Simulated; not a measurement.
## Every step of a relaxation of LuHg

DFT, PBE, PAW with the program's default frozen-core files, scalar-relativistic; a Γ-centred 11×11×11 k mesh, Fermi–Dirac smearing of 0.05 eV, no spin polarisation. The run relaxes cell and atoms at a target pressure of 0 GPa.

Command: `dft run input.yaml --threads 1 --pin off --max-ram 2048MiB --backend cpu --events-out ev --progress --plain --runs-dir out` It took 20 s on 1 thread of Intel(R) Xeon(R) Platinum 8259CL CPU @ 2.50GHz (Skylake/Cascade Lake) (shared host), peak memory 0.44 GiB.

```yaml
crystal:
  lattice:
    - [3.607, 0.0, 0.0]
    - [0.0, 3.607, 0.0]
    - [0.0, 0.0, 3.607]
  atoms:
    - { symbol: Lu, position: [0.5, 0.5, 0.5] }
    - { symbol: Hg, position: [0.0, 0.0, 0.0] }
kpoints:
  mp_grid: { grid: [11, 11, 11] }
scf:
  occupations: { method: fermi_dirac, width: 0.05 }
hamiltonian:
  xc: pbe
  pseudopotentials: { kind: paw }
output:
  forces: true
  stress: true
relax:
  f_tol: 0.005
  max_steps: 50
  cell: {}
```

Each step lists its free energy a cell above the last geometry, the pressure, the cell vectors (Å), and Cartesian positions (Å) with forces (eV/Å).

The first step:

```
step 1  dF = 15.67 meV  P = 2.98 GPa
  cell 3.6070 0.0000 0.0000  0.0000 3.6070 0.0000  0.0000 0.0000 3.6070
  Lu 1.8035 1.8035 1.8035   0.0000 0.0000 0.0000
  Hg 0.0000 0.0000 0.0000   0.0000 0.0000 0.0000
```

Spin–orbit coupling is left out, which matters for the heavy atoms.

**Question.** Where does the relaxation end, and by which steps?

**Answer.** After 4 geometries, with conventional a, b, c = 3.653, 3.653, 3.653 Å, at 24.376 Å³/atom (+3.89 % against the start) in space group Pm-3m, with a shortest distance of 3.164 Å. The further steps:
```
step 2  dF = 8.95 meV  P = -1.89 GPa
  cell 3.6877 0.0000 0.0000  0.0000 3.6877 0.0000  0.0000 0.0000 3.6877
  Lu 1.8439 1.8439 1.8439   0.0000 0.0000 0.0000
  Hg 0.0000 0.0000 0.0000   0.0000 0.0000 0.0000
step 3  dF = 0.08 meV  P = -0.15 GPa
  cell 3.6556 0.0000 0.0000  0.0000 3.6556 0.0000  0.0000 0.0000 3.6556
  Lu 1.8278 1.8278 1.8278   0.0000 0.0000 0.0000
  Hg 0.0000 0.0000 0.0000   0.0000 0.0000 0.0000
step 4  dF = 0.00 meV  P = 0.00 GPa
  cell 3.6531 0.0000 0.0000  0.0000 3.6531 0.0000  0.0000 0.0000 3.6531
  Lu 1.8266 1.8266 1.8266   0.0000 0.0000 0.0000
  Hg 0.0000 0.0000 0.0000   0.0000 0.0000 0.0000
step 5  dF = -0.68 meV  P = 0.00 GPa  (same geometry on a basis chosen anew; earlier energies don't compare to the last digit)
  cell 3.6531 0.0000 0.0000  0.0000 3.6531 0.0000  0.0000 0.0000 3.6531
  Lu 1.8266 1.8266 1.8266   0.0000 0.0000 0.0000
  Hg 0.0000 0.0000 0.0000   0.0000 0.0000 0.0000
```
